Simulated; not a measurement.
## Lattice vibrations of GdTaO$_{4}$ at Γ

The calculation used DFT PBE, scalar-relativistic, plane waves, PAW. Plane waves to 420 eV; Γ-centred k mesh 6×4×4; Gaussian smearing of 0.02 eV. Collinear spin, site moments 6.8, 6.8, 0.0, 0.0, 0.0, 0.0, 0.0, 0.0, 0.0, 0.0, 0.0, 0.0 μB. Phonons by linear response, acoustic sum rule imposed.

The cell, relaxed at this level:
```
CELL_PARAMETERS angstrom
5.19757 0.00000 -0.00527
0.00000 5.58381 0.00000
-0.62423 0.00000 5.34991
ATOMIC_POSITIONS crystal
Gd 0.50000 0.76747 0.75000
Gd 0.50000 0.23253 0.25000
Ta 0.00000 0.31073 0.75000
Ta 0.00000 0.68927 0.25000
O 0.22767 0.43441 0.50387
O 0.77233 0.43441 0.99613
O 0.77233 0.56559 0.49613
O 0.22767 0.56559 0.00387
O 0.24787 0.09106 0.89514
O 0.75213 0.09106 0.60486
O 0.75213 0.90894 0.10486
O 0.24787 0.90894 0.39514
```

It was relaxed at this level from a cell as deposited in COD. Spin–orbit coupling is left out, which matters for heavy elements. The open f shell has no Hubbard U here.

Optical modes at Γ (transverse, no macroscopic field):
| frequency (cm⁻¹) | degeneracy | IR intensity of the level ((D/Å)²/amu) |
| --- | --- | --- |
| 97 | 1 | 0.00 |
| 100 | 1 | 0.00 |
| 115 | 1 | 0.00 |
| 124 | 1 | 7.00 |
| 126 | 1 | 3.40 |
| 132 | 1 | 0.00 |
| 146 | 1 | 11.24 |
| 167 | 1 | 0.00 |
| 175 | 1 | 0.00 |
| 200 | 1 | 6.96 |
| 206 | 1 | 0.00 |
| 247 | 1 | 3.24 |
| 255 | 1 | 0.00 |
| 257 | 1 | 0.00 |
| 257 | 1 | 10.99 |
| 284 | 1 | 41.03 |
| 305 | 1 | 4.28 |
| 310 | 1 | 0.00 |
| 352 | 1 | 31.53 |
| 381 | 1 | 28.01 |
| 383 | 1 | 0.00 |
| 395 | 1 | 0.00 |
| 479 | 1 | 0.00 |
| 480 | 1 | 0.00 |
| 495 | 1 | 48.44 |
| 507 | 1 | 3.01 |
| 575 | 1 | 27.29 |
| 615 | 1 | 0.00 |
| 618 | 1 | 58.23 |
| 623 | 1 | 0.00 |
| 645 | 1 | 0.00 |
| 759 | 1 | 7.25 |
| 776 | 1 | 0.00 |

All 33 optical modes at Γ are real: no displacement of atoms at fixed cell lowers the energy to second order. Strains and modes at other wave vectors aren't tested by this run.

- Electronic dielectric constant ε∞ (principal values): 4.62, 4.62, 5.12
- Static dielectric constant ε0 (principal values): 14.7, 15.5, 26.2
- Refractive index √ε∞, mean: 2.19
- Kohn–Sham gap on the mesh: 3.33 eV
- Cost: 17 min on 4 threads of Intel(R) Xeon(R) Processor @ 2.70GHz, on a shared host, peak memory 4 GiB

Born effective charges (e):
```csv
atom,Z*xx,Z*yy,Z*zz,mean
Gd (atom 1),4.74,4.01,4.32,4.36
Ta (atom 3),5.82,5.44,5.44,5.56
O (atom 5),-2.62,-2.10,-2.66,-2.46
O (atom 9),-2.66,-2.62,-2.21,-2.50
```
